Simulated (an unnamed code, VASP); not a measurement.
**Two plane-wave programs on SnS**

```
Sn S
1.0
     0.00000    3.32212    3.32212
     3.32212    0.00000    3.32212
     3.32212    3.32212    0.00000
Sn S
1 1
Direct
  0.00000 0.00000 0.00000
  0.75000 0.75000 0.75000
```

Alike in both runs: task single point; functional PBE; k mesh 10 × 10 × 10; occupations gaussian, width 0.05 eV; no spin polarisation.

```csv
,VASP,unnamed code
version,VASP 6.6.1,unnamed code
potentials or method,"VASP PAW PBE potentials, release 64 (Sn_d, S)","scalar-relativistic, plane waves, PAW"
plane-wave cutoff (eV),520,420
valence electrons in the cell,20,20
```

```csv
,VASP,unnamed code,unnamed code less VASP
gap on the k mesh at the Fermi level (eV),0.39,0.39,-0.001
least direct gap on the mesh (eV),0.84,0.84,-0.001
pressure (GPa),-1.8,-1.7,+0.05
```

Caveats: spin-orbit coupling is left out, which moves the levels of the heavy elements. A k mesh can miss the band edges.

Time and hardware:

|  | VASP | unnamed code |
| --- | --- | --- |
| wall time | not given | 25 s |
| run on | 1 core | 1 thread |
| processor | Intel Xeon Platinum 8488C (Sapphire Rapids) | not recorded |
| launch command | `mpirun -np 1 vasp_std > vasp.out` | `dft run input.yaml --threads 1 --pin off --max-ram 1331MiB --backend cpu --events-out ev --progress --plain --runs-dir out` |

Each run was timed once on a shared host, so it is rough. A run may also have computed things that aren't shown. The unnamed code was a development build. These times show the scale of the cost.
